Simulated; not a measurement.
Set up this calculation, as the native input.

```yaml
Task: single point
Functional: PBE
Potentials_or_basis: built-in PAW
Cutoff: "420 eV (not typed: the program's choice for these potentials)"
k_mesh: 8 × 8 × 8
Occupations: fermi-dirac, width 0.05 eV
Spin: no spin polarisation
```

Crystal: BaSrO2.

```
CELL_PARAMETERS angstrom
1.91058 1.10307 6.25699
-1.91058 1.10307 6.25699
0.00000 -2.20615 6.25699
ATOMIC_POSITIONS crystal
Ba 0.00223 0.99742 0.00224
Sr 0.49645 0.49217 0.50411
O 0.24857 0.22467 0.26180
O 0.76154 0.75121 0.76642
```

The cell comes from a database or a generator and needn't be the stable form of this composition.

The cell isn't the ideal one: atoms moved at random, drawn with an rms of 0.05 Å.

The input as run:

input.yaml

```yaml
crystal:
  lattice:
    - [1.9105812687, 1.1030746098, 6.2569878754]
    - [-1.9105812687, 1.1030746098, 6.2569878754]
    - [0.0, -2.2061492196, 6.2569878754]
  atoms:
    - { symbol: Ba, position: [0.002231, -0.002583, 0.002244] }
    - { symbol: Sr, position: [0.496445, 0.49217, 0.504109] }
    - { symbol: O, position: [0.248571, 0.22467, 0.261802] }
    - { symbol: O, position: [0.761538, 0.751209, 0.76642] }
hamiltonian:
  xc: pbe
  pseudopotentials: { kind: paw }
kpoints:
  mp_grid: { grid: [8, 8, 8] }
scf:
  occupations: { method: fermi_dirac, width: 0.05 }
output:
  forces: true
  stress: true
  eigenvalues: true
```

Potentials or basis: built-in PAW.

Command:

```console
$ dft run input.yaml --threads 2 --pin off --max-ram 5120MiB --backend cpu --events-out ev --progress --plain --runs-dir out
```

It gave:

| Quantity | Value |
| --- | --- |
| Pressure | -1.0 GPa |
| Largest force | 0.511 eV/Å |
| Band gap on the k mesh | 2.58 eV, direct |

Caveat: the pressure holds a Pulay correction of +0.3 GPa for the finite cutoff; spin-orbit coupling is left out, which moves the levels of the heavy elements.

It took 17 s on 2 threads of Intel(R) Xeon(R) CPU @ 2.60GHz (Ice Lake), on a shared host, peak memory 0.72 GiB.
